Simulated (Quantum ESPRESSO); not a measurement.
# SnS (F-43m) in Quantum ESPRESSO: a series of runs

The runs below take SnS through single point, with PBEsol.

All numbers are computed with Quantum ESPRESSO 7.5; they aren't measurements. Logs are shortened: lines on timing, memory, paths and dates and some standing lists are left out, and cuts for length are marked.

### Step 1. The undisturbed crystal

The structure is cubic, space group F-43m (No. 216). Conventional cell: a = 6.530 Å, b = 6.530 Å, c = 6.530 Å, α = 90.00°, β = 90.00°, γ = 90.00°. Around Sn (site symmetry -43m) lie 4 S at 2.83 Å. Around S (site symmetry -43m) lie 4 Sn at 2.83 Å.

Measurements of this composition are mostly on another form, of space group No. 62.

### Step 2. Single point, PBEsol (volume scaled by 0.88)

Contents of scf.in:

```
&CONTROL
  calculation = 'scf'
  prefix = 'pwscf'
  outdir = './tmp'
  pseudo_dir = './pseudo'
/
&SYSTEM
  ibrav = 0
  nat = 2
  ntyp = 2
  ecutwfc = 72
  nbnd = 16
  occupations = 'smearing'
  smearing = 'fd'
  degauss = 0.00367493
  force_symmorphic = .true.
/
&ELECTRONS
  conv_thr = 4d-10
  electron_maxstep = 120
  mixing_beta = 0.5
/
ATOMIC_SPECIES
Sn   118.7100 Sn.upf
S     32.0600 S.upf
CELL_PARAMETERS angstrom
   0.0000000000    3.1289332430    3.1289332430
   3.1289332430    0.0000000000    3.1289332430
   3.1289332430    3.1289332430    0.0000000000
ATOMIC_POSITIONS crystal
Sn     0.0000000000    0.0000000000    0.0000000000
S      0.2500000000    0.2500000000    0.2500000000
K_POINTS automatic
8 8 8 0 0 0
```

Contents of nscf.in:

```
&CONTROL
  calculation = 'nscf'
  prefix = 'pwscf'
  outdir = './tmp'
  pseudo_dir = './pseudo'
/
&SYSTEM
  ibrav = 0
  nat = 2
  ntyp = 2
  ecutwfc = 72
  nbnd = 110
  occupations = 'smearing'
  smearing = 'fd'
  degauss = 0.00367493
  force_symmorphic = .true.
/
&ELECTRONS
  conv_thr = 1d-08
  diago_full_acc = .true.
  diago_thr_init = 1d-06
/
ATOMIC_SPECIES
Sn   118.7100 Sn.upf
S     32.0600 S.upf
CELL_PARAMETERS angstrom
   0.0000000000    3.1289332430    3.1289332430
   3.1289332430    0.0000000000    3.1289332430
   3.1289332430    3.1289332430    0.0000000000
ATOMIC_POSITIONS crystal
Sn     0.0000000000    0.0000000000    0.0000000000
S      0.2500000000    0.2500000000    0.2500000000
K_POINTS automatic
4 4 4 0 0 0
```

Potentials or basis: PseudoDojo 0.4.1 SR PBEsol standard.

Command:

```bash
$ OMP_NUM_THREADS=1 pw.x -in scf.in > scf.out
$ OMP_NUM_THREADS=1 pw.x -in nscf.in > nscf.out
```

scf.out:

```text
This program is part of the open-source Quantum ESPRESSO suite
     for quantum simulation of materials; please cite
[... 9 lines left out ...]
     --------------------
     sticks:   dense  smooth     PW     G-vecs:    dense   smooth      PW
     Sum        1393    1393    409                34327    34327    5329

     Using Slab Decomposition

     bravais-lattice index     =            0
     lattice parameter (alat)  =       8.3620  a.u.
     unit-cell volume          =     413.4429 (a.u.)^3
     number of atoms/cell      =            2
     number of atomic types    =            2
     number of electrons       =        20.00
     number of Kohn-Sham states=           16
     kinetic-energy cutoff     =      72.0000  Ry
     charge density cutoff     =     288.0000  Ry
     scf convergence threshold =      4.0E-10
     mixing beta               =       0.5000
     number of iterations used =            8  plain     mixing
     Exchange-correlation= PBESOL
                           (   1   4  10   8   0   0   0)

     celldm(1)=   8.362000  celldm(2)=   0.000000  celldm(3)=   0.000000
     celldm(4)=   0.000000  celldm(5)=   0.000000  celldm(6)=   0.000000

     crystal axes: (cart. coord. in units of alat)
               a(1) = (   0.000000   0.707107   0.707107 )
               a(2) = (   0.707107   0.000000   0.707107 )
               a(3) = (   0.707107   0.707107   0.000000 )

     reciprocal axes: (cart. coord. in units 2 pi/alat)
               b(1) = ( -0.707107  0.707107  0.707107 )
               b(2) = (  0.707107 -0.707107  0.707107 )
               b(3) = (  0.707107  0.707107 -0.707107 )

     PseudoPot. # 1 for Sn read from file:
     Sn.upf
     Pseudo is Norm-conserving + core correction, Zval = 14.0
     Generated using ONCVPSP code by D. R. Hamann
     Using radial grid of 1628 points,  6 beta functions with:
                l(1) =   0
                l(2) =   0
                l(3) =   1
                l(4) =   1
                l(5) =   2
                l(6) =   2

     PseudoPot. # 2 for S  read from file:
     S.upf
     Pseudo is Norm-conserving + core correction, Zval =  6.0
     Generated using ONCVPSP code by D. R. Hamann
     Using radial grid of 1146 points,  6 beta functions with:
                l(1) =   0
                l(2) =   0
                l(3) =   1
                l(4) =   1
                l(5) =   2
                l(6) =   2

     atomic species   valence    mass     pseudopotential
     Sn               14.00   118.71000     Sn( 1.00)
     S                 6.00    32.06000     S ( 1.00)

     24 Sym. Ops. (no inversion) found

   Cartesian axes

     site n.     atom                  positions (alat units)
         1        Sn     tau(   1) = (   0.0000000   0.0000000   0.0000000  )
         2        S      tau(   2) = (   0.3535534   0.3535534   0.3535534  )

     number of k points=    29  Fermi-Dirac smearing, width (Ry)=  0.0037
                       cart. coord. in units 2pi/alat
        k(    1) = (   0.0000000   0.0000000   0.0000000), wk =   0.0039062
        k(    2) = (   0.0883883   0.0883883  -0.0883883), wk =   0.0312500
        k(    3) = (   0.1767767   0.1767767  -0.1767767), wk =   0.0312500
        k(    4) = (   0.2651650   0.2651650  -0.2651650), wk =   0.0312500
        k(    5) = (  -0.3535534  -0.3535534   0.3535534), wk =   0.0156250
        k(    6) = (   0.1767767   0.0000000   0.0000000), wk =   0.0234375
        k(    7) = (   0.2651650   0.0883883  -0.0883883), wk =   0.0937500
        k(    8) = (   0.3535534   0.1767767  -0.1767767), wk =   0.0937500
        k(    9) = (  -0.2651650  -0.4419417   0.4419417), wk =   0.0937500
        k(   10) = (  -0.1767767  -0.3535534   0.3535534), wk =   0.0937500
        k(   11) = (  -0.0883883  -0.2651650   0.2651650), wk =   0.0937500
        k(   12) = (   0.0000000  -0.1767767   0.1767767), wk =   0.0468750
        k(   13) = (   0.3535534   0.0000000   0.0000000), wk =   0.0234375
        k(   14) = (   0.4419417   0.0883883  -0.0883883), wk =   0.0937500
        k(   15) = (  -0.1767767  -0.5303301   0.5303301), wk =   0.0937500
        k(   16) = (  -0.0883883  -0.4419417   0.4419417), wk =   0.0937500
        k(   17) = (   0.0000000  -0.3535534   0.3535534), wk =   0.0468750
        k(   18) = (   0.5303301  -0.0000000   0.0000000), wk =   0.0234375
        k(   19) = (  -0.0883883  -0.6187184   0.6187184), wk =   0.0937500
        k(   20) = (   0.0000000  -0.5303301   0.5303301), wk =   0.0468750
        k(   21) = (  -0.7071068   0.0000000   0.0000000), wk =   0.0117188
        k(   22) = (   0.3535534   0.1767767   0.0000000), wk =   0.0937500
        k(   23) = (  -0.2651650  -0.4419417   0.6187184), wk =   0.1875000
        k(   24) = (  -0.1767767  -0.3535534   0.5303301), wk =   0.0937500
        k(   25) = (  -0.1767767  -0.5303301   0.7071068), wk =   0.0937500
        k(   26) = (  -0.0883883  -0.4419417   0.6187184), wk =   0.1875000
        k(   27) = (   0.0000000  -0.3535534   0.5303301), wk =   0.0937500
        k(   28) = (  -0.7071068   0.1767767  -0.0000000), wk =   0.0468750
        k(   29) = (  -0.7071068   0.3535534   0.0000000), wk =   0.0234375

     Dense  grid:    34327 G-vectors     FFT dimensions: (  45,  45,  45)

     Initial potential from superposition of free atoms

     starting charge      19.9986, renormalised to      20.0000
     Starting wfcs are   13 randomized atomic wfcs +    3 random wfcs

     Self-consistent Calculation

     iteration #  1     ecut=    72.00 Ry     beta= 0.50
     Davidson diagonalization with overlap
     ethr =  1.00E-02,  avg # of iterations =  5.4

     Threshold (ethr) on eigenvalues was too large:
     Diagonalizing with lowered threshold

     Davidson diagonalization with overlap
     ethr =  5.74E-04,  avg # of iterations =  1.6

     total energy              =    -179.27380487 Ry
     estimated scf accuracy    <       0.11216775 Ry

     iteration #  2     ecut=    72.00 Ry     beta= 0.50
     Davidson diagonalization with overlap
     ethr =  5.61E-04,  avg # of iterations =  2.1

     total energy              =    -179.30339540 Ry
     estimated scf accuracy    <       0.02195532 Ry

     iteration #  3     ecut=    72.00 Ry     beta= 0.50
     Davidson diagonalization with overlap
     ethr =  1.10E-04,  avg # of iterations =  2.8

     total energy              =    -179.30743291 Ry
     estimated scf accuracy    <       0.00094515 Ry

     iteration #  4     ecut=    72.00 Ry     beta= 0.50
     Davidson diagonalization with overlap
     ethr =  4.73E-06,  avg # of iterations =  5.1

     total energy              =    -179.30748800 Ry
     estimated scf accuracy    <       0.00000566 Ry

     iteration #  5     ecut=    72.00 Ry     beta= 0.50
     Davidson diagonalization with overlap
     ethr =  2.83E-08,  avg # of iterations =  3.0

     total energy              =    -179.30749042 Ry
     estimated scf accuracy    <       0.00000089 Ry

     iteration #  6     ecut=    72.00 Ry     beta= 0.50
     Davidson diagonalization with overlap
     ethr =  4.46E-09,  avg # of iterations =  2.0

     total energy              =    -179.30749056 Ry
     estimated scf accuracy    <       0.00000013 Ry

     iteration #  7     ecut=    72.00 Ry     beta= 0.50
     Davidson diagonalization with overlap
     ethr =  6.44E-10,  avg # of iterations =  2.0

     total energy              =    -179.30749060 Ry
     estimated scf accuracy    <       0.00000002 Ry

     iteration #  8     ecut=    72.00 Ry     beta= 0.50
     Davidson diagonalization with overlap
     ethr =  7.51E-11,  avg # of iterations =  2.0

     total energy              =    -179.30749061 Ry
     estimated scf accuracy    <          4.1E-10 Ry

     iteration #  9     ecut=    72.00 Ry     beta= 0.50
     Davidson diagonalization with overlap
     ethr =  2.06E-12,  avg # of iterations =  3.3

     End of self-consistent calculation

          k = 0.0000 0.0000 0.0000 (  4279 PWs)   bands (ev):

   -15.3706 -15.3706 -15.3706 -15.3429 -15.3429  -7.5376   1.5512   3.4480
     3.4480   3.4480   7.9773   7.9773   7.9773  11.7367  13.8928  13.8928

          k = 0.0884 0.0884-0.0884 (  4282 PWs)   bands (ev):

   -15.3717 -15.3694 -15.3694 -15.3428 -15.3428  -7.4481   0.9171   3.3502
     3.3502   3.8502   7.9006   8.1513   8.1513  12.4299  13.3805  13.3805

          k = 0.1768 0.1768-0.1768 (  4263 PWs)   bands (ev):

   -15.3746 -15.3668 -15.3668 -15.3423 -15.3423  -7.2111  -0.1440   3.1401
     3.1401   4.1737   8.2624   8.4841   8.4841  13.0765  13.1355  13.1355

          k = 0.2652 0.2652-0.2652 (  4260 PWs)   bands (ev):

   -15.3774 -15.3647 -15.3647 -15.3413 -15.3413  -6.9347  -1.0087   2.9577
     2.9577   4.1506   8.6745   8.6745   9.1557  12.9415  13.7214  13.7214

          k =-0.3536-0.3536 0.3536 (  4314 PWs)   bands (ev):

   -15.3786 -15.3640 -15.3640 -15.3407 -15.3407  -6.8042  -1.3480   2.8884
     2.8884   4.1016   8.7112   8.7112   9.6800  13.0637  14.5373  14.5862

          k = 0.1768 0.0000 0.0000 (  4264 PWs)   bands (ev):

   -15.3736 -15.3682 -15.3682 -15.3436 -15.3420  -7.4181   0.7903   3.1823
     3.1823   4.2237   7.4551   8.4169   8.4169  12.4468  12.7457  14.0702

          k = 0.2652 0.0884-0.0884 (  4267 PWs)   bands (ev):

   -15.3763 -15.3660 -15.3655 -15.3439 -15.3412  -7.2288   0.0011   2.9075
     2.9403   4.7159   7.3584   8.8128   8.8438  12.0106  13.6637  13.9747

          k = 0.3536 0.1768-0.1768 (  4263 PWs)   bands (ev):

   -15.3784 -15.3643 -15.3633 -15.3433 -15.3404  -6.9593  -0.8393   2.5561
     2.7711   4.8738   7.8957   9.0801   9.1210  12.4066  13.8438  14.3153

          k =-0.2652-0.4419 0.4419 (  4276 PWs)   bands (ev):

   -15.3793 -15.3635 -15.3625 -15.3420 -15.3403  -6.7692  -1.3235   2.2983
     2.7479   4.8486   8.3726   9.0492   9.5186  13.0456  13.9617  14.6434

          k =-0.1768-0.3536 0.3536 (  4270 PWs)   bands (ev):

   -15.3786 -15.3637 -15.3632 -15.3415 -15.3411  -6.8136  -1.2159   2.2475
     2.8764   4.8344   8.5476   8.8877   9.2900  13.3501  13.4100  14.2733

          k =-0.0884-0.2652 0.2652 (  4274 PWs)   bands (ev):

   -15.3765 -15.3654 -15.3647 -15.3429 -15.3412  -7.0527  -0.5787   2.4456
     3.1032   4.7723   8.1800   8.6100   8.8875  12.6207  13.3555  14.1003

          k = 0.0000-0.1768 0.1768 (  4269 PWs)   bands (ev):

   -15.3739 -15.3681 -15.3669 -15.3433 -15.3419  -7.3085   0.2775   2.8784
     3.3111   4.3896   7.7682   8.2665   8.6597  12.6725  13.2151  13.3588

          k = 0.3536 0.0000 0.0000 (  4256 PWs)   bands (ev):

   -15.3807 -15.3625 -15.3625 -15.3454 -15.3400  -7.0986  -0.3471   2.6623
     2.6623   5.2414   6.6824   9.4451   9.4451  11.2422  14.5590  14.5821

          k = 0.4419 0.0884-0.0884 (  4253 PWs)   bands (ev):

   -15.3833 -15.3604 -15.3598 -15.3458 -15.3391  -6.8743  -0.9247   2.2835
     2.4711   5.5400   6.7720   9.6549   9.8727  11.5926  14.9211  14.9293

          k =-0.1768-0.5303 0.5303 (  4260 PWs)   bands (ev):

   -15.3830 -15.3605 -15.3588 -15.3448 -15.3393  -6.6787  -1.3501   1.8257
     2.4480   5.6195   7.5375   9.5939   9.8846  12.1157  14.6229  14.8567

          k =-0.0884-0.4419 0.4419 (  4270 PWs)   bands (ev):

   -15.3809 -15.3619 -15.3597 -15.3430 -15.3408  -6.6552  -1.3926   1.6055
     2.5996   5.6042   8.2429   9.3805   9.5865  12.1293  13.5276  15.1472

          k = 0.0000-0.3536 0.3536 (  4259 PWs)   bands (ev):

   -15.3786 -15.3633 -15.3623 -15.3425 -15.3415  -6.8229  -1.0636   1.8014
     2.8645   5.4063   8.5571   8.6871   9.0960  12.6990  13.3045  14.7605

          k = 0.5303-0.0000 0.0000 (  4260 PWs)   bands (ev):

   -15.3877 -15.3568 -15.3568 -15.3474 -15.3379  -6.7178  -1.2504   2.2439
     2.2439   5.6360   6.2141  10.6062  10.6062  11.2494  15.3165  15.3391

          k =-0.0884-0.6187 0.6187 (  4262 PWs)   bands (ev):

   -15.3882 -15.3563 -15.3556 -15.3473 -15.3378  -6.5783  -1.5108   1.9084
     2.1885   5.7643   6.4939  10.5485  10.8004  11.7343  14.7562  15.2706

          k = 0.0000-0.5303 0.5303 (  4246 PWs)   bands (ev):

   -15.3850 -15.3587 -15.3566 -15.3456 -15.3392  -6.5518  -1.5342   1.5362
     2.3245   5.8128   7.4665  10.1323  10.3660  11.3791  14.1918  15.1442

          k =-0.7071 0.0000 0.0000 (  4264 PWs)   bands (ev):

   -15.3906 -15.3544 -15.3544 -15.3482 -15.3371  -6.5333  -1.6112   2.0900
     2.0900   5.6598   6.0470  11.2261  11.2261  11.7342  14.7258  15.9027

          k = 0.3536 0.1768 0.0000 (  4257 PWs)   bands (ev):

   -15.3791 -15.3637 -15.3628 -15.3444 -15.3403  -7.0200  -0.5959   2.3298
     2.8366   5.2440   7.3098   9.0681   9.2894  11.9053  14.2422  14.4336

          k =-0.2652-0.4419 0.6187 (  4271 PWs)   bands (ev):

   -15.3803 -15.3630 -15.3604 -15.3437 -15.3401  -6.7816  -1.1619   1.9242
     2.6263   5.5168   7.8700   8.9320   9.7292  12.3210  14.0288  14.9122

          k =-0.1768-0.3536 0.5303 (  4270 PWs)   bands (ev):

   -15.3806 -15.3630 -15.3595 -15.3429 -15.3405  -6.6714  -1.3980   1.7877
     2.5269   5.5596   8.2464   8.9272   9.9449  12.2071  14.2887  14.7014

          k =-0.1768-0.5303 0.7071 (  4259 PWs)   bands (ev):

   -15.3850 -15.3596 -15.3570 -15.3461 -15.3387  -6.6859  -1.3017   1.9534
     2.2527   5.8945   6.8600   9.5344  10.5752  11.7980  14.5159  15.3976

          k =-0.0884-0.4419 0.6187 (  4260 PWs)   bands (ev):

   -15.3837 -15.3610 -15.3560 -15.3451 -15.3395  -6.5707  -1.4951   1.6319
     2.1644   6.0911   7.6257   9.1549  10.7142  11.5397  14.4736  14.9940

          k = 0.0000-0.3536 0.5303 (  4267 PWs)   bands (ev):

   -15.3817 -15.3625 -15.3573 -15.3440 -15.3404  -6.6143  -1.4212   1.5593
     2.3432   6.0121   8.3440   8.4917  10.4493  11.6662  13.7811  15.3875

          k =-0.7071 0.1768-0.0000 (  4262 PWs)   bands (ev):

   -15.3874 -15.3577 -15.3545 -15.3469 -15.3382  -6.5288  -1.5800   1.8984
     1.9423   6.0485   6.6986  10.1560  10.9637  11.6971  14.6144  15.6333

          k =-0.7071 0.3536 0.0000 (  4240 PWs)   bands (ev):

   -15.3833 -15.3619 -15.3547 -15.3451 -15.3398  -6.5243  -1.5473   1.7263
     1.8123   6.4573   8.1605   8.3873  10.6273  11.6921  14.5915  15.4071

     the Fermi energy is     6.2653 ev

!    total energy              =    -179.30749061 Ry
     estimated scf accuracy    <          1.8E-10 Ry
     smearing contrib. (-TS)   =      -0.00020121 Ry
     internal energy E=F+TS    =    -179.30728940 Ry

     The total energy is F=E-TS. E is the sum of the following terms:
     one-electron contribution =     -76.30336009 Ry
     hartree contribution      =      48.19082055 Ry
     xc contribution           =     -49.85462388 Ry
     ewald contribution        =    -101.34012598 Ry

     convergence has been achieved in   9 iterations

=------------------------------------------------------------------------------=
   JOB DONE.
=------------------------------------------------------------------------------=
```

It took 62 s on 1 thread of Arm Neoverse V2, shared host; peak memory 0.09 GiB.

Results:

| Item | Value |
| --- | --- |
| Band gap on the k mesh, mean-field level | none (metal or under the smearing width) |

Caveat: the k mesh is coarse (spacing up to 0.43 Å⁻¹), so the values aren't converged.

### Step 3. Single point, PBEsol (volume scaled by 0.92)

Changes to scf.in since step 2:

```diff
@@ -26,5 +26,5 @@
 CELL_PARAMETERS angstrom
-   0.0000000000    3.1289332430    3.1289332430
-   3.1289332430    0.0000000000    3.1289332430
-   3.1289332430    3.1289332430    0.0000000000
+   0.0000000000    3.1756406252    3.1756406252
+   3.1756406252    0.0000000000    3.1756406252
+   3.1756406252    3.1756406252    0.0000000000
 ATOMIC_POSITIONS crystal
```

Changes to nscf.in since step 2:

```diff
@@ -26,5 +26,5 @@
 CELL_PARAMETERS angstrom
-   0.0000000000    3.1289332430    3.1289332430
-   3.1289332430    0.0000000000    3.1289332430
-   3.1289332430    3.1289332430    0.0000000000
+   0.0000000000    3.1756406252    3.1756406252
+   3.1756406252    0.0000000000    3.1756406252
+   3.1756406252    3.1756406252    0.0000000000
 ATOMIC_POSITIONS crystal
```

Potentials or basis: PseudoDojo 0.4.1 SR PBEsol standard.

Command:

```bash
$ OMP_NUM_THREADS=1 pw.x -in scf.in > scf.out
$ OMP_NUM_THREADS=1 pw.x -in nscf.in > nscf.out
```

It took 63 s on 1 thread of Arm Neoverse V2, shared host; peak memory 0.09 GiB.

Results (log left out):

| Quantity | Value |
| --- | --- |
| Band gap on the k mesh, mean-field level | none (metal or under the smearing width) |

Levels at points of the mesh, in eV from the Fermi level:
| k point | band 7 | band 8 | band 9 | band 10 | band 11 | band 12 | band 13 | band 14 |
| --- | --- | --- | --- | --- | --- | --- | --- | --- |
| (0.00, 0.00, 0.00) | -4.95 | -2.78 | -2.78 | -2.78 | 1.61 | 1.61 | 1.61 | 5.27 |
| (0.00, 0.00, -0.50) | -7.53 | -3.31 | -3.31 | -2.26 | 2.33 | 2.33 | 3.20 | 6.65 |
| (0.00, -0.50, -0.50) | -7.80 | -4.07 | -4.07 | -0.72 | -0.22 | 4.65 | 4.65 | 5.33 |

Caveat: the k mesh is coarse (spacing up to 0.43 Å⁻¹), so the values aren't converged.
